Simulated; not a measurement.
A plane-wave DFT run (scalar-relativistic PAW potentials unless the input names others): input and command.

```yaml
crystal:
  lattice:
    - [10.5, 0.0, 0.0]
    - [0.0, 9.3, 0.0]
    - [0.0, 0.0, 2.664076688]
  atoms:
    - { symbol: B, position: [0.4369773711, 0.5, 0.0], spin: 0.5 }
    - { symbol: "N", position: [0.4017111492, 0.5, 0.5], spin: 0.5 }
    - { symbol: "N", position: [0.5982888508, 0.5, 0.0], spin: 0.5 }
    - { symbol: B, position: [0.5630226289, 0.5, 0.5], spin: 0.5 }
basis:
  ecutwfc: 500
kpoints:
  mp_grid: { grid: [1, 1, 23] }
hamiltonian:
  xc: r2scan
scf:
  occupations: { method: gaussian, width: 0.05 }
  max_iter: 2
output:
  forces: true
  eigenvalues: true
  stress: true
magnetization:
  spin_polarized: true
```

```bash
dft run input.yaml --threads 2 --pin off --max-ram 5120MiB --backend cpu --events-out ev --progress --plain --runs-dir out
```

Abridged log:
```
Pseudopotentials: kind: paw
Pseudopotential: B, paw, valence charge 3, recommended cutoff 500 eV (meta_gga)
Pseudopotential: N, paw, valence charge 5, recommended cutoff 500 eV (meta_gga)
Functional definition: r2SCAN
Crystal: 4 atoms, lattice volume = 260.147 Å³
Basis set: ecut = 500 eV, 6587 PW (Γ), exchange–correlation on 320×288×80 points (64 copies of the dense FFT grid, shifted against one another)
Bands: 13, of which v1, the nominal top of the filled ones, is band 8 counted from 1 (7 counted from 0)
Symmetry: 8 space group operations
Space group: Pmma (ITA 51), of the structure as read, at distance tolerance 6.4e-5 Å
Magnetic group: BNS 51.289 (UNI 387), of the structure as read, at distance tolerance 6.4e-5 Å
k-points: 12 of 23
Initial density: superposition of atomic densities (neutral atoms: chi_scale 0, normalization atom)
Starting moments: Σ|m| = 2 μB on 4 of 4 sites
Initial wavefunctions: pseudopotential atomic-orbital guess
Functional: x = r2scan, c = r2scan; τ floored in thin density (d = 2e-4 eV/Å³)
SCF iter   1: F=—  HF=-1086.477213 eV  |F-HF|=—  |Δ(HF+E_count)|=         —  Δρ=4.11e-2 (↑2.41e-2 ↓4.11e-2) dr2=1.02e1  dr2_τ=4.03e-1  dr2_m=5.39e-1  M=0.000 μB ∫|m|=0.073 μB  β_m=0.30  ethr=3.10e-3  ⟨swp⟩=5.7  Hψ=4238  notcnv=0
spin=Collinear: Resta preconditioning applied to the charge; magnetization (m = ρ↑ − ρ↓) channel mixes plain (no charge-response kernel on spin).
SCF iter   2: F=—  HF=-1083.995634 eV  |F-HF|=—  |Δ(HF+E_count)|=    2.48e0  Δρ=2.07e-2 (↑1.21e-2 ↓2.07e-2) dr2=1.87e0  dr2_τ=4.12e-2  dr2_m=2.73e-1  M=0.000 μB ∫|m|=0.068 μB  β_m=0.30  ethr=3.10e-3  ⟨swp⟩=7.3  Hψ=3503  notcnv=0  κ⁻¹=1.0e0(r=1)
```

Task: Find the fault.

Result: The fault is too few SCF iterations (scf.max_iter: not typed → 2, the first being the value of the sound run). Setting it back cures it. The log, from which this was withheld above, says: «Error: did not converge after 2 iterations: dr2 = 1.87e0 (threshold 1.00e-7), under the density mixer `broyden`, which `scf.mixing.algorithm: auto` chose by the deck's other keys (type `scf.mixing.algorithm: broyden` to keep it); raise `scf.max_iter`, which need not help a stalled SCF, or adjust the mixing (`scf.mixing`) or, under a smearing, its width (`scf.occupations.width` …» The run stopped without converging. A reference run on usual settings, whose relaxation ended at this geometry, converged, and the end of its own relaxation has pressure 0.01 GPa (averaged over a cell that holds vacuum), largest force 0.004 eV/Å, gap on the mesh 4.13 eV.

Time: 16 s on 2 threads of Intel(R) Xeon(R) Processor @ 2.50GHz (Skylake/Cascade Lake), on a shared host, peak memory 0.83 GiB.